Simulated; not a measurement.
WO3: strain energy, fitted

WO3, Pm-3m, a = 3.827 Å. This ideal cubic frame isn't the form found at ambient conditions: the real crystal tilts its octahedra, which makes it much softer and changes the gap. The program: PBE+U, PAW, 420 eV, Γ-centred 8×8×8 mesh on 4 atoms, Gaussian smearing 0.02 eV; U_eff W 6.20 eV; no spin polarisation. Series: uniaxial strain along a, with b, c and atoms relaxed; x is the strain in per cent. y is the free energy over the unstrained cell, V0 = 14.015 Å³/atom.

| x (%) | y (meV/atom) |
| --- | --- |
| -6.0 | ? |
| -4.0 | 49.09 |
| -2.0 | 11.45 |
| 0.0 | 0.00 |
| 2.0 | 9.92 |
| 4.0 | 37.09 |
| 6.0 | 78.05 |

Task: Fit y = c2 x² + c3 x³ to the other rows, turn c2 into a modulus, and predict the missing energy.

Result: Least squares on the rows shown. y = 2.7021 x² − 0.089736 x³. In eV per unit strain² c2 is 27.02; this is Young's modulus along the axis (E = ½ Y V0 ε²): 2 × 27.02 × 160.2 / (14.015) = 618 GPa. At x = -6.0 the fit asked for gives 116.66 meV/atom. The run gave 118.79 meV/atom, so the fit is 2.13 meV/atom too low, 1.8 % of the span of the series, against an rms of 0.22 meV/atom on the fitted rows. The row lies outside the fitted range. With a term in x⁴ added, a fit to the same known rows predicts 118.56 meV/atom, so most of the miss is curvature that the known rows already hold.

Spin–orbit coupling is left out, which can shift energies with elements as heavy as these.

Timing: 13 of the runs behind this (inputs of 4 atoms) took 4.6 to 25 s of wall time each (median 7.4 s), on one thread of Arm Neoverse V1 or Intel Xeon 6975P-C (Granite Rapids). Of these: PBE+U single point, 4.6 s; PBE+U cell relaxation (6 runs), 21 to 25 s each. The times give a sense of scale, and aren't a controlled comparison. The hosts were shared, so the times are rough. The program was a development build.
